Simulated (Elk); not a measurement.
KF (Carobbiite) under changes of volume

One of the cells (19.455 Å³/atom); the others are scaled copies at fixed shape and fractional positions:

```
K F
1.0
     0.00000    2.68954    2.68954
     2.68954    0.00000    2.68954
     2.68954    2.68954    0.00000
K F
1 1
Direct
  0.00000 0.00000 0.00000
  0.50000 0.50000 0.50000
```

```yaml
Program: Elk 11.2.3 (patched build)
Functional: PBE
Potentials_or_basis: APW+lo converged
rgkmax: 10
k_mesh: 9 × 9 × 9
Occupations: fermi-dirac, width 0.05 eV
Spin: no spin polarisation
```

```tsv
volume (Å³/atom)	energy over the lowest point (meV/atom)	gap on the mesh (eV)
17.929	21.91	6.52
18.311	13.72	6.40
18.692	7.65	6.29
19.455	0.98	6.07
19.837	0.00	5.98
20.218	?	?
```

Problem. What does the run at 20.218 Å³/atom give?

Solution. Energy over the lowest point 0.38 meV/atom; gap on the mesh 5.88 eV.

Worked out: A Birch-Murnaghan fit of order 3 (a polynomial in V^(-2/3)) to the other rows has its minimum at 19.91 Å³/atom, just outside them, with B0 = V·E''(V) = 29 GPa and B' = 4.7. It gives 0.38 meV/atom at 20.218 Å³/atom, against the run's 0.38. A straight line through the other rows of the gap, of slope -5.37 eV per unit of ln V (its deformation potential), extrapolates to 5.87 eV, against the run's 5.88.

Energies are extrapolated to zero smearing.

Caveats: an odd mesh through Γ misses points on the zone boundary, where band edges often lie.

Cost: 6 timed runs behind this (PBE equation of state; inputs of 2 atoms) took 23 to 27 s of wall time each (median 25 s), on 4 threads of Arm Neoverse V1. Launch command: `OMP_NUM_THREADS=4 elk`. The hosts were shared with other jobs.
